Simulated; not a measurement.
Input of a run:

File input.yaml:

```yaml
crystal:
  lattice:
    - [3.945957, 0.0, 0.0]
    - [0.0, 3.945957, 0.0]
    - [0.0, 0.0, 5.910882]
  atoms:
    - { symbol: Ge, position: [0.5, 0.0, 0.719053] }
    - { symbol: Ge, position: [0.0, 0.5, 0.280947] }
    - { symbol: Ga, position: [0.5, 0.0, 0.296227] }
    - { symbol: Ga, position: [0.0, 0.5, 0.703773] }
    - { symbol: Mn, position: [0.5, 0.5, 0.0], spin: 4.0 }
    - { symbol: Mn, position: [0.0, 0.0, 0.0], spin: 4.0 }
hamiltonian:
  xc: pbesol
  pseudopotentials: { kind: paw }
  dispersion: d3bj
magnetization:
  spin_polarized: true
kpoints:
  mp_grid: { grid: [7, 7, 5] }
scf:
  occupations: { method: fermi_dirac, width: 0.05 }
output:
  forces: true
  stress: true
  eigenvalues: true
  write_density: true
  write_potential: true
  elf: true
  volumetric_format: npy
relax:
  f_tol: 0.01
  max_steps: 40
  cell: { stress_tol: 0.05 }
```

Potentials or basis: built-in PAW.

Command:

```bash
$ dft run input.yaml --threads 2 --pin off --max-ram 5632MiB --backend cpu --events-out ev --progress --plain --runs-dir out
```

Question: What does it give for the absolute moment?

Answer: 3.78 μB per cell.

Question: Estimate the band gap on the k mesh.

Answer: None (metal or under the smearing width).

Step by step:
```csv
step,energy change (eV),largest force (eV/Å),volume (Å³)
1,0.0000,0.3090,92.04
2,-0.2643,0.3895,84.69
3,-0.2949,0.1453,83.29
4,-0.2990,0.0062,84.05
5,-0.2991,0.0014,83.95
6,-0.2967,0.0013,83.95
```

Caveat: the plane-wave basis is chosen anew once the cell has moved, so the energies of steps on either side of that aren't comparable; pairwise dispersion overbinds metals, which lowers pressure and volume; the PAW data sets come from PBE, with cores solved anew for the run's functional, which leaves a small shift of forces and pressure.

The PBEsol+D3(BJ) cell relaxation behind this (6 atoms in its input) took 61 s on 2 threads of Intel Xeon Platinum 8488C (Sapphire Rapids), with a peak memory of 0.65 GiB. The host was shared, so the time is rough. The program was a development build.
